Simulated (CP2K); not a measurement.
Wanted: the native input for a CP2K 2026.2 run.

```yaml
Task: band structure
Functional: LDA
Potentials_or_basis: GTH_POTENTIALS Ni GTH-PADE-q18, O GTH-PADE-q6, H GTH-PADE-q1; TZVP-MOLOPT-SR-GTH, TZVP-MOLOPT-PBE-GTH basis
Density_cutoff: 8163 eV
k_mesh: 10 × 10 × 6
Occupations: fermi-dirac, width 0.05 eV
Spin: collinear spin, ferromagnetic start
Starting_moments: "[1.0, 0.0, 0.0, 0.0, 0.0] μB"
SCF_solver: diagonalisation with k points
Quickstep_method: GPW
EPS_DEFAULT: 1.0E-9
EPS_SCF: 1.0E-6
MAX_SCF: 150
SCF_GUESS: ATOMIC
k_points_reduced_by_the_point_group: yes
Mesh_centred_on_Gamma: yes
CHOLESKY: OFF
EPS_EIGVAL: 1.0E-7
MIXING_METHOD: PULAY_MIXING
MIXING_ALPHA: 0.4
NBUFFER: 6
NGRIDS: 4
Basis_sets: Ni TZVP-MOLOPT-SR-GTH-q18, O TZVP-MOLOPT-PBE-GTH-q6, H TZVP-MOLOPT-PBE-GTH-q1
Potentials: Ni GTH-PADE-q18 of GTH_POTENTIALS, O GTH-PADE-q6 of GTH_POTENTIALS, H GTH-PADE-q1 of GTH_POTENTIALS
MULTIPLICITY_of_the_start: 3
ADDED_MOS: "[19, 21]"
Points_a_segment_of_the_path_NPOINTS: 10
Bands_added_on_the_path: 6
MPI_ranks: 4
REL_CUTOFF_Ry: 60 Ry
MIXING_BETA_1/bohr: 1.5 1/bohr
CUTOFF_of_the_grids: 600 Ry
```

NiH2O2:

```
CELL_PARAMETERS angstrom
3.12680 0.00000 0.00000
-1.56340 2.70789 0.00000
0.00000 0.00000 4.60600
ATOMIC_POSITIONS crystal
Ni 0.00000 0.00000 0.00000
O 0.66667 0.33333 0.78470
O 0.33333 0.66667 0.21530
H 0.66667 0.33333 0.54630
H 0.33333 0.66667 0.45370
```

The input as run:

nih2o2_bands.inp

```
&GLOBAL
  PROJECT nih2o2_bands
  RUN_TYPE ENERGY_FORCE
  PRINT_LEVEL LOW
&END GLOBAL
&FORCE_EVAL
  METHOD QS
  STRESS_TENSOR ANALYTICAL
  &DFT
    BASIS_SET_FILE_NAME BASIS_MOLOPT_UCL
    BASIS_SET_FILE_NAME BASIS_MOLOPT_UZH
    POTENTIAL_FILE_NAME GTH_POTENTIALS
    UKS T
    MULTIPLICITY 3
    &MGRID
      CUTOFF 600
      REL_CUTOFF 60
      NGRIDS 4
    &END MGRID
    &QS
      METHOD GPW
      EPS_DEFAULT 1.0E-9
    &END QS
    &KPOINTS
      SCHEME MONKHORST-PACK 10 10 6
      GAMMA_CENTERED T
      SYMMETRY T
      SYMMETRY_BACKEND SPGLIB
    &END KPOINTS
    &SCF
      SCF_GUESS ATOMIC
      EPS_SCF 1.0E-6
      MAX_SCF 150
      ADDED_MOS 19 21
      CHOLESKY OFF
      EPS_EIGVAL 1.0E-7
      &DIAGONALIZATION ON
        ALGORITHM STANDARD
      &END DIAGONALIZATION
      &MIXING ON
        METHOD PULAY_MIXING
        ALPHA 0.4
        BETA 1.5
        NBUFFER 6
      &END MIXING
      &SMEAR ON
        METHOD FERMI_DIRAC
        ELECTRONIC_TEMPERATURE [K] 580.226
      &END SMEAR
    &END SCF
    &XC
      &XC_FUNCTIONAL
        &LDA_X
        &END LDA_X
        &LDA_C_PW
        &END LDA_C_PW
      &END XC_FUNCTIONAL
    &END XC
    &PRINT
      &KPOINTS ON
      &END KPOINTS
      &MULLIKEN ON
      &END MULLIKEN
      &MO ON
        ENERGIES T
        OCCUPATION_NUMBERS T
        &EACH
          QS_SCF 0
        &END EACH
        ADD_LAST NUMERIC
      &END MO
      &BAND_STRUCTURE
        FILE_NAME bands.bs
        ADDED_MOS 6
        &KPOINT_SET
          UNITS B_VECTOR
          NPOINTS 10
          SPECIAL_POINT GAMMA 0.00000000 0.00000000 0.00000000
          SPECIAL_POINT M 0.50000000 0.00000000 0.00000000
          SPECIAL_POINT K 0.33333333 0.33333333 0.00000000
          SPECIAL_POINT GAMMA 0.00000000 0.00000000 0.00000000
          SPECIAL_POINT A 0.00000000 0.00000000 0.50000000
          SPECIAL_POINT L 0.50000000 0.00000000 0.50000000
          SPECIAL_POINT H 0.33333333 0.33333333 0.50000000
          SPECIAL_POINT A 0.00000000 0.00000000 0.50000000
        &END KPOINT_SET
        &KPOINT_SET
          UNITS B_VECTOR
          NPOINTS 10
          SPECIAL_POINT L 0.50000000 0.00000000 0.50000000
          SPECIAL_POINT M 0.50000000 0.00000000 0.00000000
        &END KPOINT_SET
        &KPOINT_SET
          UNITS B_VECTOR
          NPOINTS 10
          SPECIAL_POINT K 0.33333333 0.33333333 0.00000000
          SPECIAL_POINT H 0.33333333 0.33333333 0.50000000
        &END KPOINT_SET
      &END BAND_STRUCTURE
    &END PRINT
  &END DFT
  &SUBSYS
    &CELL
      ABC 3.1268000000 3.1268000000 4.6060000000
      ALPHA_BETA_GAMMA 90.0000000000 90.0000000000 119.9999999996
      PERIODIC XYZ
    &END CELL
    &COORD
      SCALED
      Ni  0.0000000000 0.0000000000 0.0000000000
      O   0.6666666667 0.3333333333 0.7847000000
      O   0.3333333333 0.6666666667 0.2153000000
      H   0.6666666667 0.3333333333 0.5463000000
      H   0.3333333333 0.6666666667 0.4537000000
    &END COORD
    &KIND Ni
      BASIS_SET TZVP-MOLOPT-SR-GTH-q18
      POTENTIAL GTH-PADE-q18
      MAGNETIZATION 1.0
    &END KIND
    &KIND O
      BASIS_SET TZVP-MOLOPT-PBE-GTH-q6
      POTENTIAL GTH-PADE-q6
    &END KIND
    &KIND H
      BASIS_SET TZVP-MOLOPT-PBE-GTH-q1
      POTENTIAL GTH-PADE-q1
    &END KIND
    &PRINT
      &ATOMIC_COORDINATES ON
      &END ATOMIC_COORDINATES
      &CELL ON
      &END CELL
    &END PRINT
  &END SUBSYS
  &PRINT
    &FORCES ON
    &END FORCES
    &STRESS_TENSOR ON
    &END STRESS_TENSOR
  &END PRINT
&END FORCE_EVAL
```

Potentials or basis: GTH_POTENTIALS Ni GTH-PADE-q18, O GTH-PADE-q6, H GTH-PADE-q1; TZVP-MOLOPT-SR-GTH, TZVP-MOLOPT-PBE-GTH basis.

The run is started by

```console
$ OMP_NUM_THREADS=1 mpirun -n 4 cp2k.psmp -i nih2o2_bands.inp -o nih2o2_bands.out
```

Results of the run:

```
Pressure         : -17.6 GPa
Largest force    : 3.115 eV/Å
Net moment       : 2.00 μB per cell
Absolute moment  : 2.04 μB per cell
Site moments     : Ni +1.58; O +0.20; H +0.01 μB
Mulliken charges : Ni +1.04; O -0.84; H +0.32 e
```

Caveat: Mulliken charges move with the basis; the basis of atomic orbitals isn't converged, which shifts pressures, moduli and gaps; a cell with one magnetic atom can't hold antiferromagnetic order, which such compounds often take; forces of over 1 eV/Å show positions far from the minimum, so gaps and moduli don't describe the material at rest.

Run time: 45 s on 4 MPI ranks on Intel(R) Xeon(R) 6975P-C (Granite Rapids) (shared host).
